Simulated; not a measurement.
**SrHg: what changed settings do**

The reference input for the program (plane-wave DFT with PAW):

```yaml
crystal:
  lattice:
    - [3.96299693, 0.0, 0.0]
    - [0.0, 3.96299693, 0.0]
    - [0.0, 0.0, 3.96299693]
  atoms:
    - { symbol: Sr, position: [0.5, 0.5, 0.5] }
    - { symbol: Hg, position: [0.0, 0.0, 0.0] }
basis:
  ecutwfc: 420
kpoints:
  mp_grid: { grid: [4, 4, 4] }
hamiltonian:
  xc: pbe
scf:
  occupations: { method: gaussian, width: 0.1 }
output:
  forces: true
  stress: true
  eigenvalues: true
```

Command:

```bash
dft run input.yaml --threads 1 --pin off --max-ram 1331MiB --backend cpu --events-out ev --progress --plain --runs-dir out
```

The run converges in 6 SCF iterations on 10 irreducible k-points: pressure 1.59 GPa, no gap.

The inputs are trials, many of them unsound on purpose. Their numbers show the effect of the settings and aren't properties of the material. Each trial's input is given as a difference from the reference's; energies are extrapolated to zero smearing where there is one, and pressure is positive in compression.

Trial 1:

```diff
 hamiltonian:
-  xc: pbe
+  xc: lda
 scf:
+  n_extra_bands: 30
+  mixing: { beta: 0.037, ndim: 4 }
+  initial_density: { chi_scale: 0, normalization: atom }
+  max_iter: 81
```

The run converges in 8 SCF iterations on 10 irreducible k-points: pressure -2.34 GPa, no gap.

Trial 2:

```diff
 basis:
-  ecutwfc: 420
+  ecutwfc: "26 Ry"
 output:
+  populations: true
```

The run converges in 6 SCF iterations on 10 irreducible k-points: energy 2.24 meV per atom above the reference, pressure 1.60 GPa, no gap. It warns that the cutoff lies under the recommended one, 420 eV for these potentials.

Trial 3:

```diff
 basis:
-  ecutwfc: 420
+  ecutwfc: 150
 kpoints:
-  mp_grid: { grid: [4, 4, 4] }
+  mp_grid: { grid: [3, 1, 5], shift: [0.5, 0.5, 0] }
 scf:
+  n_extra_bands: 1
+relax:
+  adjacent_minimum: "off"
+  f_tol: 0.04
+  max_steps: 5
+  cell: { p_target: 20 }
```

It warns that the cutoff lies under the recommended one, 420 eV for these potentials; that there are too few empty bands; that the mesh lowers the symmetry. The run stops unconverged after 154 SCF iterations:

```text
Error: did not converge after 100 iterations: dr2 = 2.72e-4 (threshold 2.00e-11), under the density mixer `msr1`, which `scf.mixing.algorithm: auto` chose by the deck's other keys (type `scf.mixing.algorithm: msr1` to keep it); the highest band holds charge, and too few bands can keep an SCF from converging: raise `scf.n_extra_bands` (try 19 bands in all) …
```

Next try, with these keys changed back:

```diff
 scf:
-  n_extra_bands: 1
```

It warns that the cutoff lies under the recommended one, 420 eV for these potentials; that the mesh lowers the symmetry. The run stops unconverged after 41 SCF iterations:

```text
Error: variable-cell relaxation did not converge after 5 `relax_step` rows, as none of its last 1 fresh-basis SCF(s) at a relaxed cell met both thresholds with a finite energy. The last misses `relax.cell.stress_tol`: largest allowed force component 1.58e-30 eV/Å (`relax.f_tol` 4.00e-2 eV/Å) …
```

Next try, with these keys changed back:

```diff
-relax:
-  adjacent_minimum: "off"
-  f_tol: 0.04
-  max_steps: 5
-  cell: { p_target: 20 }
```

The run converges in 10 SCF iterations on 6 irreducible k-points: energy 29.69 eV per atom above the reference, pressure 2.57 GPa (unreliable at so low a cutoff), no gap. It warns that the cutoff lies under the recommended one, 420 eV for these potentials; that the mesh lowers the symmetry.

Trial 4:

```diff
 kpoints:
+  band_path: { path: [[0, 0, 0], [0.5, 0, 0], [0.5, 0.5, 0.5]], npoints: 4 }
 scf:
-  occupations: { method: gaussian, width: 0.1 }
+  occupations: { method: fermi_dirac, width: 0.023 }
+  mixing:
+    algorithm: broyden
+    beta: 0.92
+    ndim: 20
+    preconditioner: kerker_dos
+  initial_density: { chi_scale: 0, normalization: atom }
+  max_iter: 96
```

The run converges in 8 SCF iterations on 10 irreducible k-points: energy 0.74 meV per atom above the reference, pressure 1.59 GPa, no gap.

Trial 5:

```diff
 basis:
-  ecutwfc: 420
+  ecutwfc: "14 Ha"
+  ecutrho_ratio: 10
 scf:
+  lower_state_search: "off"
+magnetization:
+  spin_polarized: true
```

The run converges in 11 SCF iterations on 10 irreducible k-points: energy 0.60 meV per atom above the reference, pressure 1.59 GPa, no gap, cell moment 0.00 μB. It warns that the cutoff lies under the recommended one, 420 eV for these potentials; that no starting moments were given; that the state wasn't tested for a lower one.

Trial 6:

```diff
 crystal:
   atoms:
-    - { symbol: Hg, position: [0.0, 0.0, 0.0] }
+    - { symbol: Hg, position: [0.0, 0.0, 0.0], spin: -1.0 }
 kpoints:
-  mp_grid: { grid: [4, 4, 4] }
+  mp_grid: { grid: [2, 5, 1] }
 hamiltonian:
+  hubbard: { sites: [{ species: Hg, l: d, u_eff: 4.9 }] }
+  dispersion: d3bjatm
 scf:
+  lower_state_search: "off"
+  eigensolver: { kind: davidson, full_accuracy: true }
+  max_iter: 57
 output:
+  populations: true
+magnetization:
+  spin_polarized: true
```

The run converges in 17 SCF iterations on 6 irreducible k-points: pressure 0.47 GPa, no gap, cell moment 0.00 μB. It warns that the count of filled bands differs between k-points; that the starting moments were lost; that the mesh lowers the symmetry. Under a U the state reached may not be the lowest.

Trial 7 (one atom moved):

```diff
 crystal:
   atoms:
-    - { symbol: Sr, position: [0.5, 0.5, 0.5] }
+    - { symbol: Sr, position: [0.5, 0.6261671429, 0.5] }
 output:
-  forces: true
-  stress: true
+  forces: false
+  stress: false
```

The run converges in 6 SCF iterations on 18 irreducible k-points: energy 113 meV per atom above the reference, no gap.

Trial 8:

```diff
 kpoints:
-  mp_grid: { grid: [4, 4, 4] }
+  mp_grid: { grid: [2, 2, 2] }
+  band_path: { path: [VBM, CBM], npoints: 5 }
```

The run converges in 6 SCF iterations on 4 irreducible k-points: energy 240 meV per atom below the reference, pressure -0.13 GPa, no gap.

Timing: 11 timed runs behind this (inputs of 2 atoms; 2 unconverged or failed) lasted 1.1 to 15 s of wall time each (median 3.1 s), on one thread (processor not recorded). Of these: LDA single point, 2.9 s; PBE single point (7 runs), 1.1 to 6.7 s each; PBE+D3(BJ)+ATM+U single point, 10 s. The times give a sense of scale, and aren't a controlled comparison. The program was a development build.
